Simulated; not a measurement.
**Two runs on ZrRu**

The cell is COD entry 1539013, as deposited and not checked against the literature; nothing was relaxed.

First run: DFT, r2SCAN, all-electron LAPW, scalar-relativistic.

Command: `dft run input.yaml --threads 1 --pin off --max-ram 2048MiB --backend cpu --events-out ev --progress --plain --runs-dir out` The run took 51 s on 1 thread of Arm Neoverse V1, on a shared host, peak memory 0.59 GiB.

```yaml
crystal:
  lattice:
    - [3.25, 0.0, 0.0]
    - [0.0, 3.25, 0.0]
    - [0.0, 0.0, 3.25]
  atoms:
    - { symbol: Zr, position: [0.5, 0.5, 0.5] }
    - { symbol: Ru, position: [0.0, 0.0, 0.0] }
kpoints:
  mp_grid: { grid: [13, 13, 13] }
  band_path:
    path:
      - [0.0, 0.0, 0.0]
      - [0.0, 0.5, 0.0]
      - [0.5, 0.5, 0.0]
      - [0.0, 0.0, 0.0]
      - [0.5, 0.5, 0.5]
      - [0.0, 0.5, 0.0]
      - [0.5, 0.5, 0.5]
      - [0.5, 0.5, 0.0]
    npoints: 5
scf:
  occupations: { method: fermi_dirac, width: 0.08 }
hamiltonian:
  xc: r2scan
  pseudopotentials: { kind: all_electron, lapw: { basis_error: 0.00025 } }
output:
  forces: true
  stress: true
  eigenvalues: true
```

Result: converged; pressure 1.68 GPa; no gap on the k mesh; 12 SCF iterations.

A second run of a changed input logged this at its end:

```
       -0.000000       0.000000      19.548556
  P = ⅓ Tr σ = 19.5486 GPa (195.486 kbar)
--- Band table (eV; the first three rows and the last of 84) ---
  k-point 0: bands = ["-390.7657", "-301.3276", "-301.3276", "-301.3276", "-239.6246", "-239.6246", "-239.6246", "-239.6237", "-239.6237", "-155.1948", "-155.1948", "-155.1948", "-155.1940", "-155.1940", "-43.6670", "-33.9596", "-13.6234", "-13.6234", "-13.6234", "-10.7934", "-10.7934", "-10.7934", "5.5525", "5.5525", "9.0060", "9.0060", "9.0060", "14.6787", "18.5894", "18.5894", "22.3668", "22.3668", "22.3668", "30.5693"]
  k-point 1: bands = ["-390.7657", "-301.3276", "-301.3276", "-301.3276", "-239.6246", "-239.6246", "-239.6246", "-239.6237", "-239.6237", "-155.1948", "-155.1948", "-155.1948", "-155.1940", "-155.1940", "-43.6666", "-33.9580", "-13.6358", "-13.6210", "-13.6210", "-10.8253", "-10.8069", "-10.8069", "5.5363", "5.6676", "8.9103", "8.9103", "9.0044", "14.8054", "18.5076", "18.6781", "22.1531", "22.1531", "22.3198", "30.2116"]
  k-point 2: bands = ["-390.7657", "-301.3277", "-301.3277", "-301.3277", "-239.6246", "-239.6246", "-239.6246", "-239.6237", "-239.6237", "-155.1948", "-155.1948", "-155.1948", "-155.1940", "-155.1940", "-43.6671", "-33.9537", "-13.6661", "-13.6133", "-13.6133", "-10.9149", "-10.8446", "-10.8446", "5.4902", "5.9931", "8.6608", "8.6608", "8.9998", "15.1633", "18.2888", "18.9560", "21.6495", "21.6495", "22.1914", "29.2984"]
  k-point 83: bands = ["-390.7666", "-301.3292", "-301.3292", "-301.3291", "-239.6246", "-239.6246", "-239.6246", "-239.6237", "-239.6237", "-155.1948", "-155.1948", "-155.1948", "-155.1939", "-155.1939", "-43.6395", "-33.8892", "-13.7067", "-13.6956", "-13.6956", "-11.7851", "-11.7851", "-11.7458", "6.0166", "6.0339", "6.0339", "10.3311", "10.3311", "18.0422", "18.1405", "18.1405", "22.6135", "22.6135", "30.3999", "31.4476"]
Occupation matrices written to <dir>
```

Problem. What was wrong with the input?

Solution. An enormous or negative U, by this change (others could give a like log):
```diff
@@ -22,7 +22,9 @@
 scf:
   occupations: { method: fermi_dirac, width: 0.08 }
+  max_iter: 50
 hamiltonian:
   xc: r2scan
   pseudopotentials: { kind: all_electron, lapw: { basis_error: 0.00025 } }
+  hubbard: { sites: [{ species: Ru, l: d, u_eff: 40.0 }] }
 output:
   forces: true
```
